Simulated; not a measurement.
Crystal: TlNi2S2.

```
CELL_PARAMETERS angstrom
-1.89600 1.89600 6.38500
1.89600 -1.89600 6.38500
1.89600 1.89600 -6.38500
ATOMIC_POSITIONS crystal
Tl 0.00000 0.00000 0.00000
Ni 0.25000 0.75000 0.50000
Ni 0.75000 0.25000 0.50000
S 0.64000 0.64000 0.00000
S 0.36000 0.36000 0.00000
```

- Program: an electronic-structure code
- Task: relaxation of cell and atoms
- Functional: BLYP
- Dispersion: D4
- Potentials or basis: built-in PAW
- Cutoff: 420 eV (not typed: the program's choice for these potentials)
- k mesh: 10 × 10 × 10
- Occupations: fermi-dirac, width 0.05 eV
- Spin: collinear spin, ferromagnetic start
- Starting moments: [0.0, 1.0, 1.0, 0.0, 0.0] μB

At the start: volume 18.36 Å³/atom.

Question: Where does the relaxation end?

Answer: It ends after 14 steps and the volume is 19.81 Å³/atom (+7.9 %); space group I4/mmm (No. 139, to 0.05 Å); moment 0.00 μB per cell.

The path:
```csv
step,energy change (eV),largest force (eV/Å),volume (Å³)
1,0.0000,1.4407,91.81
2,-0.3193,2.2100,94.29
3,-0.7350,0.1847,106.74
4,-0.8920,0.3224,101.69
5,-0.9119,0.5031,98.95
6,-0.9266,0.1455,100.40
7,-0.9350,0.0544,99.87
8,-0.9395,0.1745,98.96
9,-0.9412,0.0619,99.21
10,-0.9418,0.0376,99.18
11,-0.9420,0.0235,99.10
12,-0.9421,0.0124,99.08
13,-0.9421,0.0015,99.03
14,-0.9437,0.0018,99.03
```

Final structure:
```
Tl Ni S
1.0
    -1.95836    1.95836    6.45560
     1.95836   -1.95836    6.45560
     1.95836    1.95836   -6.45560
Tl Ni S
1 2 2
Direct
  0.00000 0.00000 0.00000
  0.25000 0.75000 0.50000
  0.75000 0.25000 0.50000
  0.66289 0.66289 0.00000
  0.33711 0.33711 0.00000
```

Caveat: the plane-wave basis is chosen anew once the cell has moved, so the energies of steps on either side of that aren't comparable; the PAW data sets come from PBE, with cores solved anew for the run's functional, which leaves a small shift of forces and pressure; the starting moments weren't kept.

Timing: the BLYP+D4 cell relaxation behind this (5 atoms in its input) took 7.2 min on 2 threads of Intel Xeon Platinum 8375C (Ice Lake), with a peak memory of 0.82 GiB. Command: `dft run input.yaml --threads 2 --pin off --max-ram 5632MiB --backend cpu --events-out ev --progress --plain --runs-dir out`. The host was shared with other jobs. The program was a development build.
